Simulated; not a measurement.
Calculated electric field gradients for B4C

The cell is a computed structure from the Materials Project (it need not be an observed phase), taken as it stands.

Space group R-3m:H (No. 166); a = 5.6335, c = 12.0774 Å, γ = 120.00°.

```
site  Wyckoff  site symmetry       x       y       z
  B1      18h             .m  0.6681  0.8341  0.6405
  B7      18h             .m  0.7840  0.8920  0.8861
 C13       6c             3m  0.0000  0.0000  0.6099
 C15       3b            -3m  0.0000  0.0000  0.5000
```

One atom of each set is listed; the run and its k-mesh use a cell of 15 atoms with edges of 5.18, 5.18, 5.18 Å.

Computed with an electronic-structure code: DFT, PBE, plane waves and PAW, scalar-relativistic, 420 eV cutoff, Γ-centred 7×7×7 k-points, Fermi–Dirac smearing 0.05 eV.

Conventions: |V_zz| ≥ |V_yy| ≥ |V_xx|, η = (V_xx − V_yy)/V_zz, C_Q = eQV_zz/h. ν_Q = 3|C_Q|/[2I(2I − 1)].

B-10: I = 3, Q = 84.59 mb. Nuclear quadrupole moments: year-2017 set (Pyykkö).

```json
{"site": "B1", "atoms": "6", "first shell": "1 C at 1.66 Å, 5 B at 1.75–1.79 Å", "C_Q (MHz)": "1.16", "η": "0.04", "ν_Q (MHz)": "0.116"}
{"site": "B7", "atoms": "6", "first shell": "6 B at 1.71–1.83 Å", "C_Q (MHz)": "-2.59", "η": "0.09", "ν_Q (MHz)": "0.259"}
```

C has no stable isotope with a ground-state quadrupole moment in the table, so these sites are left out.

The largest force is 0.3 eV/Å, so the atoms aren't at the calculated equilibrium and relaxing them would move these values.

Run time: the run behind this (15 atoms in its input) needed 17 s (wall time) on one thread of Arm Neoverse V1. The command was `dft run input.yaml --threads 1 --pin off --max-ram 2560MiB --backend cpu --events-out ev --progress --plain --runs-dir out`. The host was shared, so the time is rough. The program was a development build.
